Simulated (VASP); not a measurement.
# ZrS₂, self-consistent run: which settings are enough?

ZrS₂, P1 (no. 1), 36 atoms in the cell. PBE; PAW potentials Zr_sv, S (PBE set). VASP 6.6.1.

Wanted: energy within 10 meV/atom; forces within 0.05 eV/Å.

What the run is for: forces in a large cell; Cell repeated: 2 × 2 × 3.

Caution: the series after EDIFF ran at its loose choice, so their scatter is partly unfinished convergence.

POSCAR:
```
ZrS2
1.0
    7.3827650996      0.0000000000      0.0000000000
   -3.6913825498      6.3936621264      0.0000000000
    0.0000000000      0.0000000000     18.1232310300
Zr S
12 24
Direct
   -0.0001290000      0.0010290000     -0.0006010000
   -0.0003390000      0.0046150000      0.3349680000
    0.0002610000      0.0061240000      0.6691190000
   -0.0062720000      0.4975130000     -0.0018950000
   -0.0042890000      0.4989810000      0.3314590000
   -0.0012710000      0.4960920000      0.6669100000
    0.5073890000     -0.0009350000     -0.0001450000
    0.4961270000     -0.0056700000      0.3317780000
    0.4944630000     -0.0060820000      0.6644020000
    0.4961870000      0.4988630000      0.0005300000
    0.5046350000      0.5051260000      0.3352380000
    0.5053600000      0.4942650000      0.6668650000
    0.1705070000      0.3363090000      0.0816110000
    0.1740960000      0.3408960000      0.4129410000
    0.1676650000      0.3322640000      0.7443140000
[... 8 lines left out ...]
    0.6644230000      0.8398020000      0.7456360000
    0.3394370000      0.1671440000      0.2542800000
    0.3359980000      0.1720590000      0.5883480000
    0.3315690000      0.1676250000      0.9192540000
    0.3342350000      0.6721390000      0.2547240000
    0.3322950000      0.6694020000      0.5885850000
    0.3419420000      0.6673560000      0.9211170000
    0.8263530000      0.1664020000      0.2519730000
    0.8365430000      0.1698840000      0.5878720000
    0.8358550000      0.1692230000      0.9218380000
    0.8398830000      0.6720990000      0.2535800000
    0.8272220000      0.6553800000      0.5870750000
    0.8379560000      0.6726360000      0.9228350000
```

The series start from Plane-wave cutoff (eV): 300; Projection operators (LREAL): Auto, ROPT -0.00025; Precision mode (PREC): Normal; Electronic threshold (eV): 1e-5; Parallel layout: defaults; Electronic algorithm: ALGO=Normal. Each series keeps the choices made before it, and each single choice may use up half of a tolerance.

## Plane-wave cutoff (eV)

| Plane-wave cutoff (eV) | Energy less reference (meV/atom) | Forces, largest deviation (eV/Å) | SCF iterations |
|---|---|---|---|
| 230 | 15 | 0.056 | 15 |
| 260 | 7 | 0.015 | 15 |
| 300 | 3 | 0.019 | 15 |
| 340 | 1 | 0.013 | 15 |
| 420 (reference) | 0 | 0.000 | 15 |

Chosen: 300, the loosest value from which every tighter one stays within half of the tolerance.

## Projection operators (LREAL)

| Projection operators (LREAL) | Energy less reference (meV/atom) | Forces, largest deviation (eV/Å) | SCF iterations |
|---|---|---|---|
| Auto, ROPT -0.005 | 0 | 0.102 | 15 |
| Auto, ROPT -0.002 | -1 | 0.096 | 15 |
| Auto, ROPT -0.001 | -1 | 0.017 | 15 |
| Auto, ROPT -0.0005 | 0 | 0.010 | 15 |
| Auto, ROPT -0.00025 | 0 | 0.002 | 15 |
| Auto, ROPT -0.0001 | 0 | 0.001 | 15 |
| False (reference) | 0 | 0.000 | 15 |

Chosen: Auto, ROPT -0.001.

## Precision mode (PREC)

| Precision mode (PREC) | Energy less reference (meV/atom) | Forces, largest deviation (eV/Å) | SCF iterations | Time (s) |
|---|---|---|---|---|
| SingleN | -1 | 0.026 | 15 | 22 |
| Normal | 0 | 0.030 | 15 | 25 |
| Accurate (reference) | 0 | 0.000 | 15 | 45 |

Chosen: Accurate; the one before it in the list is off by more than half of the tolerance.

## Electronic threshold (eV)

| Electronic threshold (eV) | Energy less reference (meV/atom) | Forces, largest deviation (eV/Å) | SCF iterations | Time (s) |
|---|---|---|---|---|
| 0.001 | 0 | 0.003 | 11 | 35 |
| 0.0001 | 0 | 0.002 | 13 | 38 |
| 1e-5 | 0 | 0.000 | 15 | 45 |
| 1e-6 | 0 | 0.000 | 16 | 48 |
| 1e-7 (reference) | 0 | 0.000 | 18 | 54 |

Chosen: 0.001.

## Parallel layout

| Parallel layout | Energy less reference (meV/atom) | Forces, largest deviation (eV/Å) | SCF iterations | Time (s) |
|---|---|---|---|---|
| defaults | 0 | 0.000 | 11 | 35 |
| NCORE=2 | 0 | 0.003 | 11 | 30 |
| NCORE=4 | 0 | 0.003 | 11 | 29 |
| NCORE=8 | 0 | 0.003 | 11 | 30 |
| KPAR=2 | 0 | 0.003 | 11 | 33 |
| KPAR=2 NCORE=2 | 0 | 0.003 | 11 | 28 |
| NPAR=2 | 0 | 0.003 | 11 | 27 |

Chosen: defaults; no other choice that stays within half of the tolerance saves 30 % of the time.

## Electronic algorithm

| Electronic algorithm | Energy less reference (meV/atom) | Forces, largest deviation (eV/Å) | SCF iterations | Time (s) |
|---|---|---|---|---|
| ALGO=Normal | 0 | 0.000 | 11 | 35 |
| ALGO=Fast | 0 | 0.004 | 18 | 49 |
| ALGO=VeryFast | 0 | 0.004 | 22 | 52 |
| ALGO=All ISEARCH=1 | 0 | 0.072 | 19 | 47 |

Chosen: ALGO=Normal.

All of these runs have EDIFF = 0.001, as chosen above, so part of the differences may be unfinished self-consistency or another electronic state.

## All choices together

| Input | Energy less reference (meV/atom) | Forces, largest deviation (eV/Å) |
|---|---|---|
| the program's defaults (naive) | 7 | 0.016 |
| chosen settings | 2 | 0.029 |
| reference settings throughout | 0 | 0.000 |

The tolerance is met.

## The input

INCAR:
```
GGA      = PE             # functional
ISMEAR   = 0              # smearing method
SIGMA    = 0.03           # smearing width, eV
LWAVE    = F              # write WAVECAR
LCHARG   = F              # write CHGCAR
ISIF     = 2              # what is computed and relaxed
ISYM     = 0            
PREC     = Accurate       # precision mode
LASPH    = T              # aspherical terms in the spheres
LREAL    = Auto         
ALGO     = Normal         # electronic algorithm
EDIFF    = 0.001          # SCF threshold, eV
NELM     = 120            # most SCF steps
GGA_COMPAT= F            
ENCUT    = 300            # plane-wave cutoff, eV
EFERMI   = MIDGAP       
ROPT     = -0.001 -0.001 
```

KPOINTS:
```
k-points
0
Gamma
  2 2 1
```

Commands:
```
cat potpaw_PBE.64/Zr_sv/POTCAR potpaw_PBE.64/S/POTCAR > POTCAR
mpirun -np 8 vasp_std > vasp.out
```

The naive input happens to agree within the tolerance here, in 18 s.

Limits: Only the k mesh 2 × 2 × 1 was run, so its error is untested.

The chosen input took VASP 6.6.1 35 s on 8 cores (AMD EPYC 9R45 (Zen 5)), a shared host.

## An input that fails: Gamma-only program on a mesh of k points

VASP's message: You are using the Gamma-point-only version with more than one k-point or some other non-Gamma k-point.

k mesh: 2 × 2 × 1 becomes 2 × 2 × 2.

Changes against the starting input:
```
- NELM = 120
+ NELM = 71
- vasp_std
+ vasp_gam
(KPOINTS)
-k-points
+Automatic mesh
-  2 2 1
+  2 2 2
+  0 0 0
```
